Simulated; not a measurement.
**La2S3: what a change does to the field gradients**

Base: a COD entry, ions relaxed with r2SCAN at fixed cell.

```
CELL_PARAMETERS angstrom
7.66000 0.00000 0.00000
0.00000 4.22000 0.00000
0.00000 0.00000 15.95000
ATOMIC_POSITIONS crystal
La 0.14769 0.25000 0.20491
La 0.35231 0.75000 0.70491
La 0.64769 0.25000 0.29509
La 0.85231 0.75000 0.79509
La 0.76394 0.25000 0.54410
La 0.73606 0.75000 0.04410
La 0.26394 0.25000 0.95590
La 0.23606 0.75000 0.45590
S 0.01382 0.25000 0.39077
S 0.48618 0.75000 0.89077
S 0.51382 0.25000 0.10923
S 0.98618 0.75000 0.60923
S 0.14633 0.25000 0.78016
S 0.35367 0.75000 0.28016
S 0.64633 0.25000 0.71984
S 0.85367 0.75000 0.21984
S 0.37081 0.25000 0.56681
S 0.12919 0.75000 0.06681
S 0.87081 0.25000 0.93319
S 0.62919 0.75000 0.43319
```

Sites (sets of like atoms) are named by element and the number of their first atom in this list.

Computed with an electronic-structure code: DFT, r2SCAN, plane waves and PAW, scalar-relativistic, 500 eV cutoff, Γ-centred 4×7×2 k-points, Fermi–Dirac smearing 0.02 eV.

Gradients in 10²¹ V/m²:

| site | atoms | V_zz base | η base | V_zz variant | η variant |
| --- | --- | --- | --- | --- | --- |
| La1 | 1, 2, 3, 4 | -7.58 | 0.48 | -7.60 | 0.15 |
| La5 | 5, 6, 7, 8 | -4.95 | 0.43 | -6.39 | 0.63 |
| S9 | 9, 10, 11, 12 | -3.73 | 0.20 | -4.05 | 0.36 |
| S13 | 13, 14, 15, 16 | 3.38 | 0.76 | 3.03 | 0.71 |
| S17 | 17, 18, 19, 20 | -2.32 | 0.98 | -2.56 | 0.69 |

Q: Which change was made?
A. atom 2 (La) moved by 0.05 Å along (0.008, 0.041, 0.028) Å
B. volume scaled by 1.01, ions at fixed fractional positions
C. volume scaled by 0.99, ions at fixed fractional positions
D. z stretched by 4 %, ions at fixed fractional positions

A: D. The largest change of V_zz is on La5, from -4.95 to -6.39. In per cent, |V_zz| changes by 0 to +29 on La, -11 to +10 on S (all sites that start above 0.5). Where |V_zz| stays above 0.1, η moves most on La1, from 0.48 to 0.15.

Without spin–orbit coupling (the program notes it for La) the gradients can shift by some per cent, and by up to a factor of two, as the program warns.

Run times: 5 timed runs behind this (inputs of 20 atoms) needed 27 to 89 s of wall time each (median 29 s), on 4 threads of AMD EPYC 9R45 (Zen 5). Launch command: `dft run input.yaml --threads 4 --pin off --max-ram 8192MiB --backend cpu --events-out ev --progress --plain --runs-dir out`. The hosts were shared, and the program was a development build.
